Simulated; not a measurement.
Crystal: NiS.

```xyz
4
Lattice="3.4250 0.0000 0.0000 -1.7125 2.9661 0.0000 0.0000 0.0000 5.3400" Properties=species:S:1:pos:R:3 pbc="T T T"
Ni    0.0000    0.0000    2.6700
Ni    0.0000    0.0000    0.0000
S     1.7125    0.9887    4.0050
S     0.0000    1.9774    1.3350
```

Base run:

| Item | Value |
| --- | --- |
| Program | unnamed code |
| Functional | PBEsol |
| Potentials or basis | built-in PAW |
| Cutoff | 420 eV (not typed: the program's choice for these potentials) |
| k mesh | 8 × 8 × 4 |
| Occupations | fermi-dirac, width 0.05 eV |
| Spin | collinear spin, ferromagnetic start |
| Starting moments | [0.25, 0.25, 0.0, 0.0] μB |
| Fixed moment | 0.5 μB |

Its results: pressure -8.3 GPa; site moments Ni +0.19; S +0.04 μB.

Task: After a change of settings the same cell gave: pressure -7.9 GPa; site moments Ni +0.37; S +0.09 μB. Which change was it?
A. fixed moment from 0.5 μB to 1 μB; moments at the start from [0.25, 0.25, 0.0, 0.0] to [0.5, 0.5, 0.0, 0.0]
B. fixed moment from 0.5 μB to 2.5 μB; moments at the start from [0.25, 0.25, 0.0, 0.0] to [1.25, 1.25, 0.0, 0.0]
C. fixed moment from 0.5 μB to 4 μB; moments at the start from [0.25, 0.25, 0.0, 0.0] to [2.0, 2.0, 0.0, 0.0]
D. fixed moment from 0.5 μB to 3 μB; moments at the start from [0.25, 0.25, 0.0, 0.0] to [1.5, 1.5, 0.0, 0.0]

Result: A.

Caveats: the total moment is fixed, so each spin has its own Fermi level; the PAW data sets come from PBE, with cores solved anew for the run's functional, which leaves a small shift of forces and pressure; the thresholds are loose for stress.

Time and hardware: 7 timed runs behind this (PBEsol single point; inputs of 4 atoms) took 0.87 to 1.3 s of wall time each (median 0.99 s), on 2 threads of AMD EPYC 9R45 (Zen 5). Launch command: `dft run input.yaml --threads 2 --pin off --max-ram 5632MiB --backend cpu --events-out ev --progress --plain --runs-dir out`. The hosts were shared, and the program was a development build.
